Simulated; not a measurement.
# AlRh: equation of state with PBE0

Crystal: AlRh.

```xyz
2
Lattice="2.9773 0.0000 0.0000 0.0000 2.9773 0.0000 0.0000 0.0000 2.9773" Properties=species:S:1:pos:R:3 pbc="T T T"
Rh    1.4887    1.4887    1.4887
Al    0.0000    0.0000    0.0000
```

The cell comes from a database or a generator and needn't be the stable form of this composition.

| Item | Value |
| --- | --- |
| Program | unnamed code |
| Task | equation of state |
| Functional | PBE0 |
| Potentials or basis | built-in PAW |
| Cutoff | 420 eV |
| Density cutoff | 1680 eV |
| k mesh | 4 × 4 × 4 |
| Occupations | fermi-dirac, width 0.05 eV |
| Spin | no spin polarisation |

```
Equilibrium volume : 13.17 Å³/atom (rough: see the caveat)
Bulk modulus       : 195 GPa (rough)
```

Energy against volume, from the lowest point:
| volume (Å³/atom) | energy (meV/atom) |
| --- | --- |
| 12.404 | 32.33 |
| 12.668 | 11.80 |
| 12.932 | 0.00 |
| 13.196 | 0.23 |
| 13.460 | 1.79 |
| 13.724 | 9.63 |
| 13.988 | 23.26 |

All runs of the series together: 4.5 min on 2 threads of Intel(R) Xeon(R) Processor @ 2.50GHz (Skylake/Cascade Lake) (shared host).

Caveat: the k mesh is coarse (spacing up to 0.53 Å⁻¹), so the values aren't converged, least of all with exact exchange; the fit is doubtful: noisy points or a state that changes with volume; the PAW data sets were made with another functional, which shifts forces and pressure a little.
